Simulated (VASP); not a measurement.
Set up this calculation in VASP 6.6.1, as the native input.

| Quantity | Value |
| --- | --- |
| Task | single point |
| Functional | LDA |
| Potentials or basis | VASP PAW LDA potentials, release 64 (V_sv, O) |
| Cutoff | 520 eV |
| k mesh | 10 × 10 × 6 |
| Occupations | gaussian, width 0.01 eV |
| Spin | collinear spin, ferromagnetic start |
| Starting moments | [2.0, 0.0, 0.0] μB |
| Fixed moment | 2 μB |
| Hubbard terms | V d U = 5 eV, J = 1.0 eV |
| LDAUTYPE | 2 |
| Hund's J | 1 |
| Further INCAR settings | ALGO = Normal; EDIFF = 1e-06 |

The structure of VO2 lies in POSCAR:

```
VO2
1.0
    2.5120750000     -1.5335970000      0.0000000000
    2.5120750000      1.5335970000      0.0000000000
   -1.5529080000      0.0000000000      4.8032290000
V O
1 2
Direct
    0.0000000000      0.0000000000      0.0000000000
    0.2616710000      0.2616710000      0.7989200000
    0.7383290000      0.7383290000      0.2010800000
```

The cell comes from a database or a generator and needn't be the stable form of this composition.

One way to write it, as run:

INCAR

```
PREC = Accurate ; ENCUT = 520
EDIFF = 1E-6 ; ISMEAR = 0
SIGMA = 0.01 ; LREAL = False
LASPH = True ; NELM = 120
ALGO = Normal ; ISIF = 2
LWAVE = False ; LCHARG = False
ISPIN = 2 ; MAGMOM = 2 0 0
LORBIT = 11 ; NUPDOWN = 2
LMAXMIX = 4 ; LDAU = True
LDAUTYPE = 2 ; LDAUL = 2 -1
LDAUU = 5 0 ; LDAUJ = 1 0
LDAUPRINT = 1
```

KPOINTS

```
Automatic mesh
0
Gamma
  10 10 6
```

Potentials or basis: VASP PAW LDA potentials, release 64 (V_sv, O).

Launch:

```bash
$ cat potpaw_LDA.64/V_sv/POTCAR potpaw_LDA.64/O/POTCAR > POTCAR
$ mpirun -np 1 vasp_std > vasp.out
```

Results of the run:

```yaml
Pressure: -2.0 GPa
Largest_force: 0.506 eV/Å
Net_moment: 2.00 μB per cell
Site_moments: V +1.44; O +0.20 μB
Valence_electrons_inside_the_program's_atomic_spheres: V 11.48; O 4.97
```

Caveat: the total moment is fixed, so each spin has its own Fermi level.

It took 100 s on 1 thread of Intel(R) Xeon(R) 6975P-C (Granite Rapids) (shared host), peak memory 0.28 GiB.
